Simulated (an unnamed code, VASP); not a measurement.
**Cross-check of Hf16O33 between VASP and the unnamed code**

One calculation is typed for both programs; each brings its own data sets and cutoff. How far apart do they land? The structure shown is the end of the VASP relaxation below.

Main program and level: unnamed code; plane waves, with VASP 6.6.1 beside it; single point at PBEsol.

**1. Set-up**

The cell holds 49 atoms: 16 Hf and 33 O. Its edges and angles: a = 9.447 Å, b = 8.418 Å, c = 9.447 Å, α = 110.8°, β = 113.9°, γ = 108.2°. It derives from HfO2. Nearest the centre at fractional (0.250, 0.250, 0.000): O49 at 0.02 Å, Hf6 at 2.09 Å, Hf13 at 2.11 Å, O22 at 2.22 Å, O29 at 2.23 Å, O26 at 2.40 Å, O17 at 2.41 Å, O40 at 2.68 Å. The cell carries charge −1.

**2. VASP: relaxation, PBEsol**

This run makes the geometry at which the two programs are then compared.

Lines of VASP's logs that name or quote its potential files are left out.

File INCAR:

```
SYSTEM = Hf16O33
PREC = Normal
ENCUT = 400
EDIFF = 1E-05
NELM = 120
ISMEAR = 0
SIGMA = 0.05
LREAL = Auto
ALGO = Fast
GGA = PS
NELECT = 263
ISPIN = 2
MAGMOM = 0 0 0 0 0 0 0 0 0 0 0 0 0 0 0 0 0.6 0 0 0 0 0.6 0 0 0 0 0 0 0.6 0 0 0 0 0 0 0 0 0 0 0 0 0 0 0 0 0 0 0 0.6
LASPH = .TRUE.
LMAXMIX = 4
LORBIT = 11
LWAVE = True
LCHARG = .FALSE.
KPAR = 4
NCORE = 2
IBRION = 2
NSW = 50
ISIF = 2
EDIFFG = -0.03
POTIM = 0.4
MAXMIX = 40
ISYM = 0
```

File POSCAR:

```
Hf16O33
1.0
   -5.9673531372      5.1550931106      5.2013982453
    4.2103679982     -5.1550931106      5.1530429201
    5.9673531372      5.1550931106     -5.2013982453
Hf O
16 33
Direct
    0.5852304300      0.4944742100      0.3706138500
    0.0818768200      0.9923264200      0.3670382700
    0.0846174600      0.4919746400      0.8673276600
    0.5818768200      0.9923264200      0.8670382700
    0.8747118500      0.7576735800      0.8395504000
    0.3739876600      0.2584540100      0.8412861800
    0.3747118500      0.7576735800      0.3395504000
    0.8747118500      0.2576735800      0.3395504000
    0.4181231800      0.5076735800      0.6329617300
    0.9193691700      0.0071612400      0.6324467000
    0.9181231800      0.5076735800      0.1329617300
    0.4219557100      0.0159824400      0.1412015400
    0.1209711800      0.2413724400      0.1542216400
    0.6252881500      0.7423264200      0.1604496000
    0.6252881500      0.2423264200      0.6604496000
    0.1252881500      0.7423264200      0.6604496000
    0.5084004100      0.4591707000      0.1221475200
    0.0048688100      0.9563200200      0.1176422900
    0.0048688100      0.4563200200      0.6176422900
    0.5048688100      0.9563200200      0.6176422900
    0.6613222700      0.7936799800      0.7985487900
    0.1605343500      0.2888109300      0.7956291500
    0.1613222700      0.7936799800      0.2985487900
    0.6613222700      0.2936799800      0.2985487900
    0.4951311900      0.5436799800      0.8823577100
    0.9898422900      0.0412966700      0.8832543200
    0.9951311900      0.5436799800      0.3823577100
    0.4951311900      0.0436799800      0.3823577100
    0.3388113700      0.2067624000      0.2057158300
    0.8386777300      0.7063200200      0.2014512100
    0.8386777300      0.2063200200      0.7014512100
    0.3386777300      0.7063200200      0.7014512100
    0.8616918800      0.7143103300      0.5947293400
    0.3616918800      0.2143103300      0.5947293400
    0.3616918800      0.7143103300      0.0947293400
    0.8616918800      0.2143103300      0.0947293400
    0.3781227400      0.5385450300      0.4018855100
    0.8804190100      0.0356896700      0.3973815500
    0.8804190100      0.5356896700      0.8973815500
    0.3793480300      0.0393455300      0.8960918000
    0.1383081200      0.2856896700      0.4052706600
    0.6383081200      0.7856896700      0.4052706600
    0.6383081200      0.2856896700      0.9052706600
    0.1383081200      0.7856896700      0.9052706600
    0.6195809900      0.4643103300      0.6026184500
    0.1158829200      0.9585753600      0.5987203300
    0.1131419100      0.4606135700      0.0988204400
    0.6195809900      0.9643103300      0.1026184500
    0.2481197900      0.2507390100      0.0001700500
```

File KPOINTS:

```
Automatic mesh
0
Gamma
2 2 2
0 0 0
```

The projector-augmented-wave data sets are Hf and O (PBE family, release 64).

The run is started by

```sh
$ mpirun -np 8 vasp_std
```

Numbers of over 12 decimals in the logs are rounded to 6 here.

The log of the run:

```text
[banner, memory and clock lines left out]
running    8 mpi-ranks, on    1 nodes
[...]
|                                                                             |
|               ----> ADVICE to this user running VASP <----                  |
|                                                                             |
|     You enforced a specific xc type in the INCAR file but a different       |
|     [... a line on the potential file left out ...]
|     I HOPE YOU KNOW WHAT YOU ARE DOING!                                     |
|                                                                             |

 LDA part: xc-table for (Slater+PW92), standard interpolation
 POSCAR, INCAR and KPOINTS ok, starting setup
[...]
entering main loop
       N       E                     dE             d eps       ncg     rms          rms(c)
DAV:   1     0.135291157999E+04    0.13529E+04   -0.11963E+05  5056   0.127E+03
DAV:   2    -0.466203926197E+03   -0.18191E+04   -0.17756E+04  6264   0.307E+02
[...]
[... from here on, the cycles between the ionic steps are left out ...]
   2 F= -.50807266E+03 E0= -.50807266E+03  d E =-.193874E+01  mag=     0.9999
  24 F= -.50933222E+03 E0= -.50933222E+03  d E =-.173071E-02  mag=     1.0000
  25 F= -.50933226E+03 E0= -.50933226E+03  d E =-.177880E-02  mag=     1.0000
  26 F= -.50933387E+03 E0= -.50933387E+03  d E =-.160763E-02  mag=     1.0000
  27 F= -.50933395E+03 E0= -.50933395E+03  d E =-.168224E-02  mag=     1.0000
  28 F= -.50933512E+03 E0= -.50933512E+03  d E =-.117554E-02  mag=     1.0000
  29 F= -.50933514E+03 E0= -.50933514E+03  d E =-.119900E-02  mag=     1.0000
  30 F= -.50933603E+03 E0= -.50933603E+03  d E =-.889049E-03  mag=     1.0000
  31 F= -.50933604E+03 E0= -.50933604E+03  d E =-.898005E-03  mag=     1.0000
  32 F= -.50933653E+03 E0= -.50933653E+03  d E =-.490526E-03  mag=     1.0000
  33 F= -.50933653E+03 E0= -.50933653E+03  d E =-.490767E-03  mag=     1.0000
  34 F= -.50933686E+03 E0= -.50933686E+03  d E =-.330621E-03  mag=     1.0000
  35 F= -.50933686E+03 E0= -.50933686E+03  d E =-.331465E-03  mag=     1.0000
  36 F= -.50933708E+03 E0= -.50933708E+03  d E =-.210612E-03  mag=     1.0000
  37 F= -.50933708E+03 E0= -.50933708E+03  d E =-.217001E-03  mag=     1.0000
[...]
reached required accuracy - stopping structural energy minimisation
 writing wavefunctions
```

Hardware: 8 MPI ranks of AMD EPYC 9R45 (Zen 5), shared host.

Parts of OUTCAR (step 2):

```text
 POSITION                                       TOTAL-FORCE (eV/Angst)
 -----------------------------------------------------------------------------------
      0.77013      2.37824      3.65575        -0.016413     -0.001966     -0.005400
      1.67568      2.34969     -1.45975         0.007468     -0.006092      0.009267
      6.78314      2.30778     -1.53427        -0.012013     -0.014081      0.006268
      5.86840      2.37547      3.63041        -0.007427     -0.013955      0.002522
      3.00035      4.88737      4.03601        -0.004376      0.003205      0.006044
      4.02079      5.00250     -1.16869         0.004131      0.001427      0.003617
      2.97423     -0.22296      4.06580         0.007780      0.023348     -0.007437
     -2.11931      4.93767      4.13970         0.001545      0.001165      0.001891
      3.41876      2.80438      1.43254         0.000512     -0.012417      0.004552
     -1.64613      7.92507      1.51507         0.001393     -0.008258     -0.002079
     -2.52954      2.77582      6.69628         0.012222      0.010941     -0.019944
     -1.69056      2.84596      1.50521         0.006503      0.010278      0.010338
      1.08050      0.15357      1.13792         0.014148      0.004956     -0.004766
      0.33550      0.26561      6.29182        -0.002297     -0.001059      0.002838
[...]
-----------------------------------------------------------------------------------
    total drift:                                0.035141     -0.021082     -0.054031

  FREE ENERGIE OF THE ION-ELECTRON SYSTEM (eV)
  ---------------------------------------------------
  free  energy   TOTEN  =      -509.3370815879 eV

  energy  without entropy=     -509.3370815879  energy(sigma->0) =     -509.33708159

 reached required accuracy - stopping structural energy minimisation

 magnetization (x)
# of ion       s       p       d       tot
------------------------------------------
    1       -0.001  -0.001  -0.005  -0.007
    2       -0.000   0.000  -0.000  -0.000
    3       -0.001  -0.001  -0.000  -0.002
    4       -0.000   0.000  -0.000  -0.000
    5       -0.000   0.000   0.001   0.001
    6       -0.002  -0.003  -0.016  -0.021
    7        0.000   0.000   0.001   0.001
    8       -0.000  -0.000   0.000   0.000
    9       -0.000   0.000  -0.000  -0.000
   10       -0.001  -0.001  -0.004  -0.006
   11       -0.000   0.000  -0.000  -0.000
   12       -0.001  -0.001  -0.001  -0.002
   13       -0.002  -0.003  -0.016  -0.021
[...]
--------------------------------------------------
tot          0.010   0.882  -0.040   0.851

[... 1 further part left out ...]
```

The cell is charged against a uniform background. The data set Hf keeps the semicore shell frozen, which is cheaper and a little less accurate.

(Part 1 of 2 ends here.)

[Lines on the potential files, build, host, timing and source positions are cut from VASP's logs without a mark.]

[Logs are printed without paths, hosts, clocks, repeated set-up lines and the standing remarks that a program may print on its own settings, such as how far it seeks lower states.]

[Hosts, paths, dates, database ids (printed as entryN), source tags and the programs' standing remarks are cut or masked in the printed files.]
